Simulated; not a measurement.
## Cu$_{3}$Sn: what the smearing entropy tells about the Fermi level

All numbers below come from DFT PBE, scalar-relativistic, plane waves, PAW.

```yaml
crystal:
  lattice:
    - [4.32000, 0.00000, 0.00000]
    - [0.00000, 5.49000, 0.00000]
    - [0.00000, 0.00000, 4.74000]
  atoms:
    - { symbol: Cu, position: [0.50000, 0.00000, 0.33300] }
    - { symbol: Cu, position: [0.00000, 0.50000, 0.66700] }
    - { symbol: Cu, position: [0.00000, 0.25000, 0.16700] }
    - { symbol: Cu, position: [0.00000, 0.75000, 0.16700] }
    - { symbol: Cu, position: [0.50000, 0.75000, 0.83300] }
    - { symbol: Cu, position: [0.50000, 0.25000, 0.83300] }
    - { symbol: Sn, position: [0.00000, 0.00000, 0.66700] }
    - { symbol: Sn, position: [0.50000, 0.50000, 0.33300] }
```

| Property | Result |
| --- | --- |
| plane-wave cutoff | 420 eV |
| Γ-centred k-mesh | 8×8×8 |
| spin treatment | unpolarised |

The same metal under several smearings of width σ, on one mesh. F is the free energy, TS the smearing's entropy term for the cell of 8 atoms, and E = F + TS. Gaussian occupations are ½ erfc[(ε − μ)/σ], and N counts both spins.

```
       rule  σ (eV) F − F(narrowest) (meV/atom) TS (meV/cell)
Fermi–Dirac    0.05                       -1.307         20.106
Fermi–Dirac     0.2                      -18.104        278.172
   Gaussian    0.01                        0.000          0.230
   Gaussian    0.02                       -0.035          0.637
   Gaussian    0.05                       -0.216          3.293
   Gaussian     0.1                       -0.812         12.610
   Gaussian     0.2                       -3.089         46.778
```

Task: For a density of states N (both spins) that is flat over the smeared range, TS = Nσ²/2 (Gaussian) and (π²/3)Nσ² (Fermi–Dirac). What N does each run give?

Result:
```csv
rule,σ (eV),N (states/eV a cell)
Fermi–Dirac,0.05,2.44
Fermi–Dirac,0.2,2.11
Gaussian,0.01,4.60
Gaussian,0.02,3.18
Gaussian,0.05,2.63
Gaussian,0.1,2.52
Gaussian,0.2,2.34
```

Equal entropy needs σ_Gauss = π√(2/3) σ_FD = 2.57 σ_FD, so a Fermi–Dirac width acts like a Gaussian one 2.57 times as large. At moderate widths N lies between 2.34 and 2.63. The drift shows structure in the density of states within the smeared window (a rise with width points to a dip at the Fermi level, a fall to a peak or a steep flank), or a mesh too coarse for the narrower widths. At the narrowest widths only the few mesh levels within σ of μ count, so N can scatter there.

Task: To second order F = E0 − TS/2 and E = E0 + TS/2. How well does E0 = (E + F)/2 undo the smearing?

Result:
```csv
rule,σ (eV),F − E0(narrowest) (meV/atom),(E + F)/2 − E0(narrowest) (meV/atom)
Fermi–Dirac,0.05,-1.32,-0.06
Fermi–Dirac,0.2,-18.12,-0.73
Gaussian,0.01,-0.01,0.00
Gaussian,0.02,-0.05,-0.01
Gaussian,0.05,-0.23,-0.02
Gaussian,0.1,-0.83,-0.04
Gaussian,0.2,-3.10,-0.18
```

At Gaussian 0.2 eV the free energy is off by -3.10 meV/atom and the mean by -0.18. What remains is of order σ⁴ plus the mesh error of the narrowest run, which is no exact reference. Forces and stress are derivatives of F, not of E0, so they keep the σ² error.

6 further runs of this set aren't shown, and 1 didn't finish or converge.

Once the Fermi–Dirac widths are put on the Gaussian scale, both rules follow one sequence: the apparent density of states falls steadily as the window widens, from 2.63 at Gaussian 0.05 eV to 2.11 at Fermi–Dirac 0.2 eV. The difference between the rules is therefore mainly one of effective width. The negative remainder in (E + F)/2 is not independent evidence for this fall, since both reflect the same fourth-order term in the free energy.

A density of states this modest for eight atoms is what a copper-rich metal should show. The Cu 3d shell is essentially full and its band lies well below the Fermi level, leaving broad, dispersive Cu and Sn s–p states, with some d admixture, to carry the metallic character. Even the widest smearing gives no rise that would betray the d band entering the window, which suggests that its main weight lies outside. The entropy counts states without identifying their orbitals, so this assignment rests on general knowledge of copper alloys and would need a projected density of states to confirm.

Timing: 7 timed runs behind this (PBE single point; inputs of 8 atoms) took 71 s to 1.7 min of wall time each (median 90 s), on 2 threads of Arm Neoverse N1 or Intel Xeon at 2.5 GHz (Skylake/Cascade Lake). Launch command: `dft run input.yaml --threads 2 --pin off --max-ram 5120MiB --backend cpu --events-out ev --progress --plain --runs-dir out`. The hosts were shared with other jobs. The program was a development build.
